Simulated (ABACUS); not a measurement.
CrBr2:

```
Br Cr
1.0
     3.74467   -1.83106    0.00000
     3.74467    1.83106    0.00000
    -0.72685    0.00000    6.46595
Br Cr
2 1
Direct
  0.35423 0.35423 0.76677
  0.64577 0.64577 0.23323
  0.00000 0.00000 0.00000
```

The cell is a database's computed one.

```yaml
Program: ABACUS 3.10.1
Task: single point
Functional: PBEsol
Potentials_or_basis: PseudoDojo NC SR 0.4.1 PBEsol standard
Cutoff: 1293 eV
Density_cutoff: 5170 eV
Basis: plane waves
k_mesh: 8 × 8 × 4
Occupations: fermi-dirac, width 0.05 eV
Spin: collinear spin, ferromagnetic start
Starting_moments: "[0.0, 0.0, 3.0] μB"
```

On this cell: pressure -2.3 GPa; largest force 0.377 eV/Å; net moment 4.00 μB per cell; band gap on the k mesh 0.40 eV, indirect (least direct gap 0.60 eV).

The same run follows on a disturbed copy (atoms moved at random, drawn with an rms of 0.05 Å):

```
Br Cr
1.0
     3.74467   -1.83106    0.00000
     3.74467    1.83106    0.00000
    -0.72685    0.00000    6.46595
Br Cr
2 1
Direct
  0.34739 0.34846 0.76629
  0.66592 0.64350 0.23111
  0.00809 0.98737 0.99703
```

Task: What does the disturbed cell give?

Result: The energy moves by +6.1 meV/atom; pressure -2.7 GPa; largest force 0.577 eV/Å; net moment 4.00 μB per cell; band gap on the k mesh 0.34 eV, indirect (least direct gap 0.51 eV).

Forces in eV/Å, atoms in the order of the input:
```
Br   0.146 -0.149  0.366
Br  -0.240  0.017 -0.525
Cr   0.094  0.132  0.159
```

Stress tensor (GPa, compression positive):
```
-2.24  0.21 -1.05
 0.21 -3.31  0.44
-1.05  0.44 -2.48
```

Caveats: this functional lacks dispersion, which binds the layers, so the pressure and a relaxed spacing across them are unreliable (some runs).

A k mesh can miss the band edges.

Cost: of two timed runs behind this (PBEsol single point; inputs of 3 atoms), the shorter took 1.9 min of wall time and the longer 3.4 min, on 4 MPI ranks of Intel Xeon 6975P-C (Granite Rapids). Launch command: `OMP_NUM_THREADS=1 mpirun -np 4 abacus > log`. The hosts were shared with other jobs, which can slow a run.
